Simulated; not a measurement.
Molecular dynamics on a 2×2×2 supercell (16 atoms) of TlF (Fm-3m), relaxed with r2SCAN+rVV10. Forces come from PBEsol: constant energy and volume (NVE), velocities drawn at 1700 K, steps of 2 fs. Spin polarisation is off, nuclei are classical, and the run is far too short for thermal averages.

```yaml
crystal:
  lattice:
    - [-3.8974315876, 3.8974315876, 5.5141646411]
    - [3.8974315876, -3.8974315876, 5.5141646411]
    - [3.8974315876, 3.8974315876, -5.5141646411]
  atoms:
    - { symbol: Tl, position: [0.0, 0.0, 0.0] }
    - { symbol: F, position: [0.25, 0.25, 0.0] }
    - { symbol: Tl, position: [0.0, 0.0, 0.5] }
    - { symbol: F, position: [0.25, 0.25, 0.5] }
    - { symbol: Tl, position: [0.0, 0.5, 0.0] }
    - { symbol: F, position: [0.25, 0.75, 0.0] }
    - { symbol: Tl, position: [0.0, 0.5, 0.5] }
    - { symbol: F, position: [0.25, 0.75, 0.5] }
    - { symbol: Tl, position: [0.5, 0.0, 0.0] }
    - { symbol: F, position: [0.75, 0.25, 0.0] }
    - { symbol: Tl, position: [0.5, 0.0, 0.5] }
    - { symbol: F, position: [0.75, 0.25, 0.5] }
    - { symbol: Tl, position: [0.5, 0.5, 0.0] }
    - { symbol: F, position: [0.75, 0.75, 0.0] }
    - { symbol: Tl, position: [0.5, 0.5, 0.5] }
    - { symbol: F, position: [0.75, 0.75, 0.5] }
kpoints:
  mp_grid: { grid: [2, 2, 2] }
hamiltonian:
  xc: pbesol
scf:
  occupations: { method: fermi_dirac, width: 0.146 }
md:
  ensemble: nve
  temperature: 1700
  timestep: 2.0
  n_steps: 20
  initial_velocities: maxwell_boltzmann
  seed: 6768
```

Command: `dft run input.yaml --threads 4 --pin off --max-ram 3686MiB --backend cpu --events-out ev --progress --plain --runs-dir out`.

**Question.** It ran on 4 threads of Arm Neoverse N1 (shared host). About how long did it take, and how much host memory at the peak?

**Answer.** About 120 s, with a peak of 1.1 GiB.

```
step  t (fs)  T (K)  free energy F from step 0 (meV/atom)  kinetic energy (meV/atom)  largest force (eV/Å)
   0       0   1700                                   0.0                      206.0                  0.00
   1       2   1698                                   0.3                      205.7                  0.08
   2       4   1690                                   1.2                      204.8                  0.15
   3       6   1678                                   2.6                      203.4                  0.23
   4       8   1662                                   4.6                      201.4                  0.30
   5      10   1640                                   7.2                      198.8                  0.38
   6      12   1615                                  10.3                      195.7                  0.46
   7      14   1584                                  14.0                      192.0                  0.55
   8      16   1550                                  18.2                      187.8                  0.65
   9      18   1511                                  22.9                      183.1                  0.75
  10      20   1469                                  28.0                      178.0                  0.86
  11      22   1424                                  33.5                      172.5                  0.97
  12      24   1376                                  39.3                      166.7                  1.10
  13      26   1326                                  45.3                      160.7                  1.22
  14      28   1276                                  51.5                      154.6                  1.35
  15      30   1225                                  57.5                      148.5                  1.48
  16      32   1177                                  63.4                      142.7                  1.60
  17      34   1133                                  68.8                      137.3                  1.71
  18      36   1094                                  73.6                      132.5                  1.80
  19      38   1061                                  77.5                      128.6                  1.93
  20      40   1036                                  80.5                      125.6                  2.02
```

The temperature goes from 1700 K to 1036 K in 40 fs. The atoms start on their lattice sites with kinetic energy alone, so much of it first passes into potential energy. The conserved energy stays within 0.09 meV an atom. By the last step the atoms have moved 0.36 Å in the root mean square, the drift of the whole cell taken out, 0.71 Å at most.

Positions (Å) and forces (eV/Å) at step 20:
```
Tl  -0.107  -0.090   0.104    -0.475   0.321  -0.324
F    0.223   0.126   2.462     0.474  -0.108   0.556
Tl   1.913   1.860  -2.821     0.139   0.329   0.550
F    1.770   2.158  -0.315    -0.255  -0.305   0.738
Tl   1.814  -1.923   2.681     0.199  -0.059  -0.280
F    1.743  -1.635   5.126     1.185  -1.010  -0.143
Tl   3.840   0.019   0.041     0.051   0.170   0.160
F    4.092   0.012   2.754    -0.447   0.071  -0.712
Tl  -1.907   2.063   2.879     0.214  -0.647  -0.185
F   -2.077   2.409   5.302     0.207  -0.062   0.322
Tl  -0.027   3.868  -0.052     0.297   0.197  -1.714
F   -0.194   3.911   2.123     0.388  -0.168   1.820
Tl   0.219  -0.147   5.567    -1.921   0.593   0.223
F    0.194  -0.198   8.471    -0.177   0.325  -0.248
Tl   2.114   2.065   2.752    -0.144  -0.182  -0.050
F    1.340   1.884   5.848     0.265   0.533  -0.714
```
